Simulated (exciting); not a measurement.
# ErZn (Pm-3m) in exciting: reference runs

Aim: a first look at ErZn with PBEsol, on the cell as given.

Everything below comes from runs of exciting sodium. Logs are shortened: lines on timing, memory, paths and dates and some standing lists are left out, and cuts for length are marked.

**1. The crystal as given**

It takes space group Pm-3m (No. 221, cubic). The conventional cell has a = 3.508 Å, b = 3.508 Å, c = 3.508 Å, α = 90.00°, β = 90.00°, γ = 90.00°. Er (site symmetry m-3m) is surrounded by 8 Zn at 3.04 Å. Around Zn (site symmetry m-3m) lie 8 Er at 3.04 Å.

The cell comes from a database or a generator and needn't be the stable form of this composition.

**2. Single point, PBEsol, collinear spin, ferromagnetic start**

input.xml

```xml
<input>
  <title>ErZn</title>
  <structure speciespath="./" tshift="false">
    <crystal scale="1">
      <basevect>6.628967097835 0.000000000000 0.000000000000</basevect>
      <basevect>0.000000000000 6.628967097835 0.000000000000</basevect>
      <basevect>0.000000000000 0.000000000000 6.628967097835</basevect>
    </crystal>
    <species speciesfile="Er.xml" rmt="2.3">
      <atom coord="0.000000000000 0.000000000000 0.000000000000" bfcmt="0 0 -8"/>
    </species>
    <species speciesfile="Zn.xml" rmt="2">
      <atom coord="0.500000000000 0.500000000000 0.500000000000" bfcmt="0 0 0"/>
    </species>
  </structure>
  <groundstate do="fromscratch" ngridk="8 8 8" rgkmax="9" gmaxvr="14" lmaxapw="10" lmaxmat="10" lmaxvr="8" xctype="GGA_PBE_SOL" stype="Fermi Dirac" swidth="0.00183747" nempty="26" ValenceRelativity="iora*" epsengy="1e-05" epspot="1e-05" maxscl="90" tforce="true" outputlevel="normal">
    <spin reducebf="0.5"/>
  </groundstate>
</input>
```

Potentials or basis: all-electron LAPW+lo, shipped species files, valence relativity iora*.

On the command line:

```sh
> OMP_NUM_THREADS=1 exciting_smp
```

INFO.OUT:

```text
================================================================================
EXCITING SODIUM started
All units are atomic (Hartree, Bohr, etc.)
================================================================================

********************************************************************************
* Ground-state run starting from atomic densities                              *
********************************************************************************

++++++++++++++++++++++++++++++++++++++++++++++++++++++++++++++++++++++++++++++++
+ Starting initialization                                                      +
++++++++++++++++++++++++++++++++++++++++++++++++++++++++++++++++++++++++++++++++

 Lattice vectors (cartesian) :
      6.6289670978      0.0000000000      0.0000000000
      0.0000000000      6.6289670978      0.0000000000
      0.0000000000      0.0000000000      6.6289670978

 Reciprocal lattice vectors (cartesian) :
      0.9478377573      0.0000000000      0.0000000000
      0.0000000000      0.9478377573      0.0000000000
      0.0000000000      0.0000000000      0.9478377573

 Unit cell volume                           :     291.2980586877
 Brillouin zone volume                      :       0.8515340423

 Species :    1 (Er)
     parameters loaded from                 :    Er.xml
     name                                   :    erbium
     nuclear charge                         :     -68.00000000
     electronic charge                      :      68.00000000
     atomic mass                            :  304896.32800000
     muffin-tin radius                      :       2.30000000
     # of radial points in muffin-tin       :     450

     atomic positions (lattice) :
       1 :   0.00000000  0.00000000  0.00000000

     magnetic fields (cartesian) :
       1 :   0.00000000  0.00000000 -8.00000000

 Species :    2 (Zn)
     parameters loaded from                 :    Zn.xml
     name                                   :    zinc
     nuclear charge                         :     -30.00000000
     electronic charge                      :      30.00000000
     atomic mass                            :  119198.67800000
     muffin-tin radius                      :       2.00000000
     # of radial points in muffin-tin       :     350

     atomic positions (lattice) :
       1 :   0.50000000  0.50000000  0.50000000

     magnetic fields (cartesian) :
       1 :   0.00000000  0.00000000  0.00000000

 Total number of atoms per unit cell        :       2

 Spin treatment                             :    spin-polarised
 Global magnetic field (cartesian) :        0.00000000   0.00000000   0.00000000
 collinear magnetisation in z-direction

 Number of Bravais lattice symmetries       :      48
 Number of crystal symmetries               :      48

 k-point grid                               :       8    8    8
 Total number of k-points                   :      35
 k-point set is reduced with crystal symmetries

 R^MT_min * |G+k|_max (rgkmax)              :       9.00000000
 Species with R^MT_min                      :       2 (Zn)
 Maximum |G+k| for APW functions            :       4.50000000
 Maximum |G| for potential and density      :      14.00000000

 G-vector grid sizes                        :      30    30    30
 Total number of G-vectors                  :   13517

 Maximum angular momentum used for
     APW functions                          :      10
     computing H and O matrix elements      :      10
     potential and density                  :       8
     inner part of muffin-tin               :       2

 Total nuclear charge                       :     -98.00000000
 Total electronic charge                    :      98.00000000
 Total core charge                          :      58.00000000
 Total valence charge                       :      40.00000000

 Number of empty states                     :      26
 Total number of valence states             :      94

 Maximum Hamiltonian size                   :     500
 Maximum number of plane-waves              :     468
 Total number of local-orbitals             :      32

 Exchange-correlation type                  :      22
     PBEsol, Phys. Rev. Lett. 100, 136406 (2008)
     Generalised gradient approximation (GGA)

 Smearing scheme                            :    Fermi-Dirac
 Smearing width                             :       0.00183747

 Using multisecant Broyden potential mixing

++++++++++++++++++++++++++++++++++++++++++++++++++++++++++++++++++++++++++++++++
+ Ending initialization                                                        +
++++++++++++++++++++++++++++++++++++++++++++++++++++++++++++++++++++++++++++++++

********************************************************************************
* Groundstate module started                                                   *
********************************************************************************
 Output level for this task is set to normal

++++++++++++++++++++++++++++++++++++++++++++++++++++++++++++++++++++++++++++++++
+ Self-consistent loop started                                                 +
++++++++++++++++++++++++++++++++++++++++++++++++++++++++++++++++++++++++++++++++
 Density and potential initialised from atomic data

++++++++++++++++++++++++++++++++++++++++++++++++++++++++++++++++++++++++++++++++
+ SCF iteration number :    1                                                  +
++++++++++++++++++++++++++++++++++++++++++++++++++++++++++++++++++++++++++++++++
 Total energy                               :    -14648.47029729
 _______________________________________________________________
 Fermi energy                               :         0.39208435
 Kinetic energy                             :     16420.89040618
 Coulomb energy                             :    -30730.34474895
 Exchange energy                            :      -332.97438871
 Correlation energy                         :        -6.04156581
 No external B-field energy in total energy
[... 359 lines left out ...]
 RMS change in effective potential (target) :  0.147488E-01  ( 0.100000E-04)
 Absolute change in total energy   (target) :   13.4217      ( 0.100000E-04)
 Charge distance                   (target) :  0.386256E-02  ( 0.100000E-04)
 Abs. change in max-nonIBS-force   (target) :   0.00000      ( 0.500000E-04)

++++++++++++++++++++++++++++++++++++++++++++++++++++++++++++++++++++++++++++++++
[... 7 further cycles ...]
+ SCF iteration number :   18                                                  +
++++++++++++++++++++++++++++++++++++++++++++++++++++++++++++++++++++++++++++++++
 Total energy                               :    -14890.31525416
 _______________________________________________________________
 Fermi energy                               :         0.29409737
 Kinetic energy                             :     16281.30260595
 Coulomb energy                             :    -30826.27942186
 Exchange energy                            :      -339.20269121
 Correlation energy                         :        -6.13574704
 No external B-field energy in total energy
[... 364 lines left out ...]
 RMS change in effective potential (target) :  0.130186E-07  ( 0.100000E-04)
 Absolute change in total energy   (target) :  0.820977E-05  ( 0.100000E-04)
 Charge distance                   (target) :  0.245846E-08  ( 0.100000E-04)
 Abs. change in max-nonIBS-force   (target) :   0.00000      ( 0.500000E-04)

++++++++++++++++++++++++++++++++++++++++++++++++++++++++++++++++++++++++++++++++
| Convergency criteria checked for the last 2 iterations                       +
| Convergence targets achieved. Performing final SCF iteration                 +
++++++++++++++++++++++++++++++++++++++++++++++++++++++++++++++++++++++++++++++++
 Total energy                               :    -14890.31580608
 _______________________________________________________________
 Fermi energy                               :         0.29409715
 Kinetic energy                             :     16281.30225082
 Coulomb energy                             :    -30826.27960431
 Exchange energy                            :      -339.20270528
 Correlation energy                         :        -6.13574731
 No external B-field energy in total energy

 DOS at Fermi energy (states/Ha/cell)       :       126.73430228
[... 12 lines left out ...]
 Moments :
     interstitial                           :        -0.00918595
     moment in muffin-tin spheres :
                  atom     1    Er          :         2.46148219
                  atom     2    Zn          :        -0.00873932
     total moment in muffin-tins            :         2.45274287
     total moment                           :         2.44355691

++++++++++++++++++++++++++++++++++++++++++++++++++++++++++++++++++++++++++++++++
+ Self-consistent loop stopped                                                 +
++++++++++++++++++++++++++++++++++++++++++++++++++++++++++++++++++++++++++++++++
 STATE.OUT is written

--------------------------------------------------------------------------------
- Writing atomic positions and forces                                          -
--------------------------------------------------------------------------------

 Atomic positions (lattice) :
 atom     1  Er  :     0.00000000    0.00000000    0.00000000
 atom     2  Zn  :     0.50000000    0.50000000    0.50000000

 Total atomic forces including IBS (cartesian) :
 atom     1  Er  :     0.00000000    0.00000000   -0.00000000
 atom     2  Zn  :     0.00000000   -0.00000000    0.00000000

 Atomic force components including IBS (cartesian) :
 atom     1  Er  :    -0.00000000    0.00000000    0.00000000   HF force
                 :     0.00000000   -0.00000000    0.00000000   core correction
                 :    -0.00000000   -0.00000000   -0.00000000   IBS correction
 atom     2  Zn  :     0.00000000    0.00000000    0.00000000   HF force
                 :    -0.00000000    0.00000000    0.00000000   core correction
                 :     0.00000000    0.00000000    0.00000000   IBS correction

********************************************************************************
* Groundstate module stopped                                                   *
********************************************************************************

--------------------------------------------------------------------------------
- CAUTION! Warnings have been written in file WARNING.OUT !                    -
--------------------------------------------------------------------------------
================================================================================
| EXCITING SODIUM stopped                                                      =
================================================================================
```

Run time: 3.9 min. Hardware: 1 thread of Intel Xeon 6975P-C (Granite Rapids), shared host; peak memory 0.18 GiB.

Results:

- Free energy: -405186.1753 eV
- Band gap on the k mesh: none (metal or under the smearing width)
- Net moment: 2.44 μB per cell
- Site moments: Er +2.46; Zn -0.01 μB
- All electrons inside the program's atomic spheres: Er 65.33; Zn 28.14 (radii Er 2.3, Zn 2.0 bohr)

Caveat: the magnetic or orbital state may not be the lowest; the log's total energy holds no entropy term; the free energy is that total less TS from the occupations; spin-orbit coupling is left out, which moves the levels of the heavy elements; without U or exact exchange the f levels are misplaced, which can close gaps and shift moments and volumes. The state reached can hang on the start; a lower one may exist.
